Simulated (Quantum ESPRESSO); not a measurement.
# CuCl2 (P4/mmm) in Quantum ESPRESSO: notebook, part 2 of 2

Quantum ESPRESSO 7.5.

### 5 Single point, LDA, 28.82 Å³/atom

pw.in reads:

```
&CONTROL
  calculation = 'scf'
  prefix = 'pwscf'
  outdir = './tmp'
  pseudo_dir = './pseudo'
  tstress = .true.
  disk_io = 'nowf'
/
&SYSTEM
  ibrav = 0
  nat = 3
  ntyp = 2
  ecutwfc = 56
  ecutrho = 448
  nbnd = 24
  occupations = 'smearing'
  smearing = 'fd'
  degauss = 0.00367493
/
&ELECTRONS
  conv_thr = 6d-10
  electron_maxstep = 120
  mixing_beta = 0.5
/
ATOMIC_SPECIES
Cu    63.5460 cu_lda_v1.2.uspp.F.UPF
Cl    35.4500 cl_lda_v1.4.uspp.F.UPF
CELL_PARAMETERS angstrom
   4.4903071663    0.0000000000    0.0000000000
   0.0000000000    4.4903071663    0.0000000000
   0.0000000000    0.0000000000    4.2887331940
ATOMIC_POSITIONS crystal
Cu     0.0000000000    0.0000000000    0.0000000000
Cl     0.0000000000    0.5000000000    0.0000000000
Cl     0.5000000000    0.0000000000    0.0000000000
K_POINTS automatic
6 6 6 0 0 0
```

Launch:

```sh
OMP_NUM_THREADS=1 mpirun -n 2 pw.x -nk 2 -in pw.in > pw.out
```

The run converged. Its results:

```
Free energy            : -6396.9704 eV
Pressure               : -2.7 GPa
Band gap on the k mesh : none (metal or under the smearing width)
```

Caveat: an odd number of electrons without spin polarisation forces a metal; a magnetic or distorted state may lie lower; the run has no spin polarisation; semilocal functionals often make such compounds metallic where correlation or magnetic order opens a gap, which also shifts bond lengths.

### 6 Single point, LDA, 29.41 Å³/atom

pw.in, as its differences from that of step 5:

```diff
@@ -28,5 +28,5 @@
 CELL_PARAMETERS angstrom
-   4.4903071663    0.0000000000    0.0000000000
-   0.0000000000    4.4903071663    0.0000000000
-   0.0000000000    0.0000000000    4.2887331940
+   4.5206480000    0.0000000000    0.0000000000
+   0.0000000000    4.5206480000    0.0000000000
+   0.0000000000    0.0000000000    4.3177120000
 ATOMIC_POSITIONS crystal
```

Potentials or basis: GBRV 1.5 LDA.

Launch:

```sh
OMP_NUM_THREADS=1 mpirun -n 2 pw.x -nk 2 -in pw.in > pw.out
```

Hardware: 2 MPI ranks of Intel Xeon Platinum 8375C at 2.90GHz (Ice Lake), shared host.

The run converged. Its results:

* Free energy: -6396.9383 eV
* Pressure: -3.3 GPa
* Band gap on the k mesh: none (metal or under the smearing width)

Caveat: an odd number of electrons without spin polarisation forces a metal; a magnetic or distorted state may lie lower; the run has no spin polarisation; semilocal functionals often make such compounds metallic where correlation or magnetic order opens a gap, which also shifts bond lengths.

### 7 Single point, LDA, 30.00 Å³/atom

pw.in, as its differences from that of step 6:

```diff
@@ -28,5 +28,5 @@
 CELL_PARAMETERS angstrom
-   4.5206480000    0.0000000000    0.0000000000
-   0.0000000000    4.5206480000    0.0000000000
-   0.0000000000    0.0000000000    4.3177120000
+   4.5505869387    0.0000000000    0.0000000000
+   0.0000000000    4.5505869387    0.0000000000
+   0.0000000000    0.0000000000    4.3463069525
 ATOMIC_POSITIONS crystal
```

Launch:

```sh
OMP_NUM_THREADS=1 mpirun -n 2 pw.x -nk 2 -in pw.in > pw.out
```

Hardware: 2 MPI ranks of Intel Xeon Platinum 8375C at 2.90GHz (Ice Lake), shared host.

Results (log left out):

```yaml
Free_energy: -6396.8996 eV
Pressure: -3.9 GPa
Band_gap_on_the_k_mesh: none (metal or under the smearing width)
```

Caveat: an odd number of electrons without spin polarisation forces a metal; a magnetic or distorted state may lie lower; the run has no spin polarisation; semilocal functionals often make such compounds metallic where correlation or magnetic order opens a gap, which also shifts bond lengths.

### 8 Single point, LDA, 30.59 Å³/atom

pw.in, as its differences from that of step 7:

```diff
@@ -28,5 +28,5 @@
 CELL_PARAMETERS angstrom
-   4.5505869387    0.0000000000    0.0000000000
-   0.0000000000    4.5505869387    0.0000000000
-   0.0000000000    0.0000000000    4.3463069525
+   4.5801370326    0.0000000000    0.0000000000
+   0.0000000000    4.5801370326    0.0000000000
+   0.0000000000    0.0000000000    4.3745305158
 ATOMIC_POSITIONS crystal
```

Launch:

```sh
OMP_NUM_THREADS=1 mpirun -n 2 pw.x -nk 2 -in pw.in > pw.out
```

The run converged. Its results:

* Free energy: -6396.8554 eV
* Pressure: -4.4 GPa
* Band gap on the k mesh: none (metal or under the smearing width)

Caveat: an odd number of electrons without spin polarisation forces a metal; a magnetic or distorted state may lie lower; the run has no spin polarisation; semilocal functionals often make such compounds metallic where correlation or magnetic order opens a gap, which also shifts bond lengths.

### 9 Single point, LDA, 31.18 Å³/atom

pw.in, as its differences from that of step 8:

```diff
@@ -28,5 +28,5 @@
 CELL_PARAMETERS angstrom
-   4.5801370326    0.0000000000    0.0000000000
-   0.0000000000    4.5801370326    0.0000000000
-   0.0000000000    0.0000000000    4.3745305158
+   4.6093106665    0.0000000000    0.0000000000
+   0.0000000000    4.6093106665    0.0000000000
+   0.0000000000    0.0000000000    4.4023945187
 ATOMIC_POSITIONS crystal
```

Potentials or basis: GBRV 1.5 LDA.

Launch:

```sh
OMP_NUM_THREADS=1 mpirun -n 2 pw.x -nk 2 -in pw.in > pw.out
```

Results (log left out):

| Item | Value |
| --- | --- |
| Free energy | -6396.8062 eV |
| Pressure | -4.8 GPa |
| Band gap on the k mesh | none (metal or under the smearing width) |

Caveat: an odd number of electrons without spin polarisation forces a metal; a magnetic or distorted state may lie lower; the run has no spin polarisation; semilocal functionals often make such compounds metallic where correlation or magnetic order opens a gap, which also shifts bond lengths.

### 10 Equation of state, LDA

This step only gathers the single runs of the series.

What came out:

* Equilibrium volume: 26.95 Å³/atom (rough: see the caveat)
* Bulk modulus at fixed shape and positions: 46 GPa (rough)

Energy against volume, from the lowest point:
| volume (Å³/atom) | energy (meV/atom) |
| --- | --- |
| 27.648 | 0.00 |
| 28.236 | 5.52 |
| 28.824 | 13.81 |
| 29.413 | 24.53 |
| 30.001 | 37.41 |
| 30.589 | 52.17 |
| 31.177 | 68.56 |

Caveat: the minimum lies near or beyond the end of the volumes run; the cell was scaled at fixed shape and fractional positions, which overstates the stiffness of a crystal with free parameters, most of all of layers and chains; the run has no spin polarisation.

### 11 Band structure, LDA

pw.in, as its differences from that of step 9:

```diff
@@ -5,4 +5,5 @@
   pseudo_dir = './pseudo'
+  tprnfor = .true.
   tstress = .true.
-  disk_io = 'nowf'
+  disk_io = 'low'
 /
@@ -10,2 +11,3 @@
   ibrav = 0
+  celldm(1) = 8
   nat = 3
@@ -27,6 +29,6 @@
 Cl    35.4500 cl_lda_v1.4.uspp.F.UPF
-CELL_PARAMETERS angstrom
-   4.6093106665    0.0000000000    0.0000000000
-   0.0000000000    4.6093106665    0.0000000000
-   0.0000000000    0.0000000000    4.4023945187
+CELL_PARAMETERS alat
+  1.0678483282297   0.0000000000000   0.0000000000000
+  0.0000000000000   1.0678483282297   0.0000000000000
+  0.0000000000000   0.0000000000000   1.0199116456263
 ATOMIC_POSITIONS crystal
```

bands.in reads:

```
&CONTROL
  calculation = 'bands'
  prefix = 'pwscf'
  outdir = './tmp'
  pseudo_dir = './pseudo'
  disk_io = 'low'
  verbosity = 'high'
/
&SYSTEM
  ibrav = 0
  celldm(1) = 8
  nat = 3
  ntyp = 2
  ecutwfc = 56
  ecutrho = 448
  nbnd = 24
  occupations = 'smearing'
  smearing = 'fd'
  degauss = 0.00367493
/
&ELECTRONS
  conv_thr = 1d-08
  electron_maxstep = 120
  mixing_beta = 0.5
  diago_full_acc = .true.
  startingwfc = 'random'
/
ATOMIC_SPECIES
Cu    63.5460 cu_lda_v1.2.uspp.F.UPF
Cl    35.4500 cl_lda_v1.4.uspp.F.UPF
CELL_PARAMETERS alat
  1.0678483282297   0.0000000000000   0.0000000000000
  0.0000000000000   1.0678483282297   0.0000000000000
  0.0000000000000   0.0000000000000   1.0199116456263
ATOMIC_POSITIONS crystal
Cu     0.0000000000    0.0000000000    0.0000000000
Cl     0.0000000000    0.5000000000    0.0000000000
Cl     0.5000000000    0.0000000000    0.0000000000
K_POINTS crystal
60
 0.0000000000  0.0000000000  0.0000000000 1
 0.0000000000  0.1000000000  0.0000000000 1
 0.0000000000  0.2000000000  0.0000000000 1
 0.0000000000  0.3000000000  0.0000000000 1
 0.0000000000  0.4000000000  0.0000000000 1
 0.0000000000  0.5000000000  0.0000000000 1
 0.1000000000  0.5000000000  0.0000000000 1
 0.2000000000  0.5000000000  0.0000000000 1
 0.3000000000  0.5000000000  0.0000000000 1
 0.4000000000  0.5000000000  0.0000000000 1
 0.5000000000  0.5000000000  0.0000000000 1
 0.4375000000  0.4375000000  0.0000000000 1
 0.3750000000  0.3750000000  0.0000000000 1
 0.3125000000  0.3125000000  0.0000000000 1
 0.2500000000  0.2500000000  0.0000000000 1
 0.1875000000  0.1875000000  0.0000000000 1
 0.1250000000  0.1250000000  0.0000000000 1
 0.0625000000  0.0625000000  0.0000000000 1
 0.0000000000  0.0000000000  0.0000000000 1
 0.0000000000  0.0000000000  0.0833333333 1
 0.0000000000  0.0000000000  0.1666666667 1
 0.0000000000  0.0000000000  0.2500000000 1
 0.0000000000  0.0000000000  0.3333333333 1
 0.0000000000  0.0000000000  0.4166666667 1
 0.0000000000  0.0000000000  0.5000000000 1
 0.0000000000  0.0833333333  0.5000000000 1
 0.0000000000  0.1666666667  0.5000000000 1
 0.0000000000  0.2500000000  0.5000000000 1
 0.0000000000  0.3333333333  0.5000000000 1
 0.0000000000  0.4166666667  0.5000000000 1
 0.0000000000  0.5000000000  0.5000000000 1
 0.0833333333  0.5000000000  0.5000000000 1
 0.1666666667  0.5000000000  0.5000000000 1
 0.2500000000  0.5000000000  0.5000000000 1
 0.3333333333  0.5000000000  0.5000000000 1
 0.4166666667  0.5000000000  0.5000000000 1
 0.5000000000  0.5000000000  0.5000000000 1
 0.4444444444  0.4444444444  0.5000000000 1
 0.3888888889  0.3888888889  0.5000000000 1
 0.3333333333  0.3333333333  0.5000000000 1
 0.2777777778  0.2777777778  0.5000000000 1
 0.2222222222  0.2222222222  0.5000000000 1
 0.1666666667  0.1666666667  0.5000000000 1
 0.1111111111  0.1111111111  0.5000000000 1
 0.0555555556  0.0555555556  0.5000000000 1
 0.0000000000  0.0000000000  0.5000000000 1
 0.0000000000  0.5000000000  0.0000000000 1
 0.0000000000  0.5000000000  0.0833333333 1
 0.0000000000  0.5000000000  0.1666666667 1
 0.0000000000  0.5000000000  0.2500000000 1
 0.0000000000  0.5000000000  0.3333333333 1
 0.0000000000  0.5000000000  0.4166666667 1
 0.0000000000  0.5000000000  0.5000000000 1
 0.5000000000  0.5000000000  0.0000000000 1
 0.5000000000  0.5000000000  0.0833333333 1
 0.5000000000  0.5000000000  0.1666666667 1
 0.5000000000  0.5000000000  0.2500000000 1
 0.5000000000  0.5000000000  0.3333333333 1
 0.5000000000  0.5000000000  0.4166666667 1
 0.5000000000  0.5000000000  0.5000000000 1
```

Launch:

```sh
OMP_NUM_THREADS=1 mpirun -n 2 pw.x -nk 2 -in pw.in > pw.out
OMP_NUM_THREADS=1 mpirun -n 2 pw.x -nk 2 -in bands.in > bands.out
```

Results (log left out):

```yaml
Free_energy: -6396.9383 eV
Pressure: -3.3 GPa
Band_gap_on_the_k_mesh: none (metal or under the smearing width)
```

Stress tensor (GPa, compression positive):
```
-4.68  0.00  0.00
 0.00 -4.68  0.00
 0.00  0.00 -0.62
```

Levels at the corners of the path, in eV from the Fermi level:
| point | band 14 | band 15 | band 16 | band 17 | band 18 | band 19 | band 20 | band 21 |
| --- | --- | --- | --- | --- | --- | --- | --- | --- |
| Γ | -1.63 | -0.82 | -0.72 | -0.72 | 2.46 | 5.99 | 9.10 | 10.12 |
| X | -1.45 | -0.85 | -0.53 | -0.34 | 5.74 | 7.34 | 8.11 | 8.86 |
| M | -0.32 | -0.32 | 0.19 | 1.82 | 6.51 | 7.52 | 7.63 | 7.63 |
| Γ | -1.63 | -0.82 | -0.72 | -0.72 | 2.46 | 5.99 | 9.10 | 10.12 |
| Z | -1.50 | -1.15 | -0.69 | -0.69 | 3.27 | 6.56 | 8.53 | 9.21 |
| R | -1.56 | -0.67 | -0.58 | -0.51 | 5.39 | 7.08 | 8.25 | 9.79 |
| A | -0.54 | -0.54 | 0.21 | 1.84 | 3.99 | 7.33 | 8.52 | 8.52 |
| Z | -1.50 | -1.15 | -0.69 | -0.69 | 3.27 | 6.56 | 8.53 | 9.21 |
| X | -1.45 | -0.85 | -0.53 | -0.34 | 5.74 | 7.34 | 8.11 | 8.86 |
| R | -1.56 | -0.67 | -0.58 | -0.51 | 5.39 | 7.08 | 8.25 | 9.79 |
| M | -0.32 | -0.32 | 0.19 | 1.82 | 6.51 | 7.52 | 7.63 | 7.63 |
| A | -0.54 | -0.54 | 0.21 | 1.84 | 3.99 | 7.33 | 8.52 | 8.52 |

Caveat: some levels on the path didn't converge; an odd number of electrons without spin polarisation forces a metal; a magnetic or distorted state may lie lower; the run has no spin polarisation; semilocal functionals often make such compounds metallic where correlation or magnetic order opens a gap, which also shifts bond lengths. With open d or f shells a metallic result of LDA can be an artefact of self-interaction; +U or a hybrid may open a gap.

### 12 For comparison

An earlier run on the cell as given: functional PBEsol; potentials or basis GBRV 1.5 PBEsol; cutoff 762 eV; density cutoff 6095 eV; k mesh 6 × 6 × 6; occupations fermi-dirac, width 0.05 eV; no spin polarisation.

* Pressure: -1.7 GPa
* Band gap on the k mesh: none (metal or under the smearing width)

### 13 Overview

```csv
task,level,potentials or basis,form of the LDA correlation,gap on the mesh (eV),pressure (GPa)
band structure,PBEsol,GBRV 1.5 PBEsol,-,none,-1.7
equation of state,LDA,GBRV 1.5 LDA,PZ81,-,-
band structure,LDA,GBRV 1.5 LDA,PZ81,none,-3.3
single point,PBEsol,GBRV 1.5 PBEsol,-,none,-1.7
```

Alike in all rows: no spin polarisation; cell as given; k mesh 6 × 6 × 6; cutoff (eV) 762; smearing fermi-dirac 0.05 eV.

Caveats: the run has no spin polarisation; an odd number of electrons without spin polarisation forces a metal (some runs); a magnetic or distorted state may lie lower (some runs); semilocal functionals often make such compounds metallic where correlation or magnetic order opens a gap, which also shifts bond lengths (some runs); some levels on the path didn't converge (some runs); this functional lacks dispersion, which binds the layers, so the pressure and a relaxed spacing across them are unreliable (some runs); the minimum lies near or beyond the end of the volumes run (some runs).

Absolute energies hang on the potentials; compare differences alone.
